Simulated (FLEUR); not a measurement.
TmN under changes of volume

One of the cells (14.180 Å³/atom); the others are scaled copies at fixed shape and fractional positions:

```
Tm N
1.0
     0.00000    2.42042    2.42042
     2.42042    0.00000    2.42042
     2.42042    2.42042    0.00000
Tm N
1 1
Direct
  0.00000 0.00000 0.00000
  0.50000 0.50000 0.50000
```

| Quantity | Value |
| --- | --- |
| Program | FLEUR MaX-R8.1 (later development tree) |
| Functional | PBE |
| Potentials or basis | all-electron |
| Basis | FLAPW |
| Kmax | 4.35 1/bohr |
| k mesh | 10 × 10 × 10 |
| Occupations | fermi-dirac, width 0.05 eV |
| Spin | collinear spin, ferromagnetic start |
| Starting moments | [2.001, 0.0] μB |

| volume (Å³/atom) | energy over the lowest point (meV/atom) | moment (μB per cell) |
| --- | --- | --- |
| 13.068 | 51.95 | 1.87 |
| 13.346 | 0.00 | 1.90 |
| 13.902 | 41.97 | 1.89 |
| 14.180 | ? | ? |
| 14.458 | 49.81 | 1.90 |
| 14.736 | 59.86 | 1.90 |

Task: What does the run at 14.180 Å³/atom give?

Result: Energy over the lowest point 43.44 meV/atom; moment 1.89 μB per cell.

The energies don't lie on one smooth curve, so no fit is given. 

Energies are extrapolated to zero smearing.

Caveats: the magnetic or orbital state may not be the lowest; without U or exact exchange the f levels are misplaced, which can shift volumes.

Cost: 6 timed runs behind this (PBE equation of state; inputs of 2 atoms) took 2 to 2.5 min of wall time each (median 2.2 min), on one thread of Arm Neoverse V2. Launch command: `inpgen -f crystal.txt -profile fastHighL; fleur_MPI`. The hosts were shared, so the times are rough.
